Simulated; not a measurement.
# Cs2PdC2, a database entry at a rescaled volume

```xyz
5
Lattice="2.8221 4.8880 0.0000 -2.8221 4.8880 0.0000 0.0000 0.0000 5.3170" Properties=species:S:1:pos:R:3 pbc="T T T"
Cs   -0.0003    3.2588    1.4547
Cs    0.0003    6.5171    3.8622
Pd    0.0000    0.0000    0.0000
C     0.0000    0.0000    2.0263
C     0.0000    0.0000    3.2907
```

Single point with PBE, spin-orbit coupling. Cutoff 420 eV, PAW datasets, 5×5×5 Γ-centred k mesh, gaussian filling (width 0.1187 eV).

The state carries no moments; the state need not be the lowest.

(1) Is there a gap, and of what kind?

(2) Is it stable against the elements?

(3) Which atom feels the largest force, and which way?

(4) What does the stress say?

Origin: a database entry at a rescaled volume. Caveats: the mesh misses a band edge that the path finds; the SCF threshold is loose for a stress.

Results:

(1) The gap is 1.69 eV, indirect (the least direct gap found is 1.74 eV). A semilocal functional usually gives too small a gap.

(2) 0.03 eV an atom against the elements' usual phases (free molecules for gases, crystals otherwise, with no correction for O₂ or N₂), too near zero to call. Relaxing would lower it.

(3) The largest is on C5 (and as large on other atoms): 0.51 eV/Å, components (0.00, 0.00, 0.51). It makes 180° with the line to a nearest neighbour, C4 at 1.26 Å, pointing away from it.

(4) The pressure is 0.6 GPa (compression positive), so with the atoms held at these fractions the cell would first expand.

The run behind this (5 atoms in its input) took 94 s on 2 threads (processor not recorded). The program was a development build.
